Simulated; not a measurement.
## What hybrid functionals make of OsO2

```
Os O
1.0
     4.49719    0.00000    0.00000
     0.00000    4.49719    0.00000
     0.00000    0.00000    3.18831
Os O
2 4
Direct
  0.00000 0.00000 0.00000
  0.50000 0.50000 0.50000
  0.30612 0.30612 0.00000
  0.19388 0.80612 0.50000
  0.69388 0.69388 0.00000
  0.80612 0.19388 0.50000
```

All runs: unnamed code, plane waves and PAW, scalar-relativistic (no spin–orbit coupling), 4×4×6 k-mesh, Gaussian smearing of 0.05 eV. Semilocal reference PBE +U (Os: 2.0 eV), antiparallel start: gap zero (metallic on this mesh), pressure 7.3 GPa, largest spin moment 0.66 μB. The hybrids carry no U and start from the reference's converged state.

What gap and pressure does HSE06-type hybrid with an exact-exchange fraction of 0.45 and a screening parameter of 0.1 Å⁻¹, antiparallel start give at this geometry?

Gap 2.93 eV, pressure -7.5 GPa.

And the other functionals?


```csv
functional,gap,pressure (GPa),stress xx / yy / zz (GPa),largest spin moment in an atom's sphere (μB),cutoff (eV),core-seconds
"HSE06, antiparallel start",0.44 eV,-1.5,-0.3 / -0.3 / -4.1,0.88,420,240
"PBE0, antiparallel start",1.23 eV,-1.2,0.0 / 0.0 / -3.5,0.89,420,380
"HSE06-type hybrid with an exact-exchange fraction of 0.45 and a screening parameter of 0.1 Å⁻¹, antiparallel start",2.93 eV,-7.5,-5.5 / -5.5 / -11.5,1.00,420,310
```

HSE06 has the same quarter of exact exchange as PBE0 but screens its long-range part, and its gap is 0.79 eV narrower. On shared hosts the hybrid runs at the reference's cutoff took roughly 16 to 25 times the core time of the semilocal one on the same mesh from its converged state, with some more bands.

Caveats: at least one run has a pressure over 8 GPa or diagonal stresses over 5 GPa apart; core times come from shared hosts and scatter; gaps are read on a coarse mesh; not tested for a lower state; one pattern of opposed moments was run, and the real order may differ; state of the open shells carried from another run; stress loosely converged.

Hardware for the timed runs behind this: 4 threads of Arm Neoverse V1. The machines were shared with other jobs. The program was a development build.
